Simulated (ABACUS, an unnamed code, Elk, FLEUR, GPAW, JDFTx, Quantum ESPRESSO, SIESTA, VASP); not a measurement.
# Rb: programs and potentials compared

```xyz
1
Lattice="-2.8025 2.8025 2.8025 2.8025 -2.8025 2.8025 2.8025 2.8025 -2.8025" Properties=species:S:1:pos:R:3 pbc="T T T"
Rb    0.0000    0.0000    0.0000
```

Alike in all runs: task equation of state; functional PBE; k mesh 7 × 7 × 7; occupations fermi-dirac, width 0.05 eV; no spin polarisation; no spin-orbit coupling.

```
                                                                                                        program and potentials  plane-wave cutoff (eV)         notes  equilibrium volume (Å³/atom)  bulk modulus (GPa)
                                                                                                    FLEUR, all-electron, FLAPW                       -             -                         90.89                 2.8
                                                                                     Quantum ESPRESSO, SSSP 1.3 efficiency PBE                     816             -                         90.86                 2.8
                                                                               unnamed, all-electron LAPW, scalar-relativistic                       -             -                         90.89                 2.8
                                                                                        unnamed, unnamed-code PAW (earlier soft set)                     420             -                         90.90                 2.8
                                                                                    GPAW, GPAW PAW data sets (gpaw-data 1.2.1)                     600             -                         90.94                 2.8
                                                                                         Elk, all-electron APW+lo, large basis                       -             -                         90.89                 2.8
                                                                                             VASP, PBE PAW files Rb_sv, 520 eV                     520             -                         90.91                 2.8
                                                                                         JDFTx, PseudoDojo-SR-PBE-0.5-standard                     626             -                         90.90                 2.8
                                                                     JDFTx, PseudoDojo-SR-PBE-0.5-standard with smoothed tails                     626             -                         90.87                 2.8
                                                                      ABACUS, PseudoDojo NC SR 0.4.1 PBE standard, plane waves                     639             -                         90.91                 2.8
SIESTA, files PseudoDojo sr-pbe-0.4.1-standard, DZP (energy shift 0.003 Ry; two zetas on semicore shells; d shell added on Rb)                       -  atomic basis                         88.03                 3.5
```

The equilibrium volume spans 88.03 (SIESTA, files PseudoDojo sr-pbe-0.4.1-standard, DZP (energy shift 0.003 Ry; two zetas on semicore shells; d shell added on Rb)) to 90.94 Å³/atom (GPAW, GPAW PAW data sets (gpaw-data 1.2.1)), with all-electron results at 90.89. The bulk modulus spans 2.8 (unnamed code, all-electron LAPW, scalar-relativistic) to 3.5 GPa (SIESTA, files PseudoDojo sr-pbe-0.4.1-standard, DZP (energy shift 0.003 Ry; two zetas on semicore shells; d shell added on Rb)), with all-electron results at 2.8. Rows in atomic bases carry the error of their basis and grid, which can be large. For a metal such a mesh isn't converged, which the comparison doesn't need.

Differences between rows come from potentials, basis sets and numerical settings, since the functional is the same but for its coding. Runs on potential files found faulty are left out.

Wall-clock times, where recorded: PBE equation of state in the unnamed code (2 runs), 6.4 to 7.5 s each on one thread. The hosts were shared, and the unnamed code was a development build. The version of Quantum ESPRESSO was 7.5.
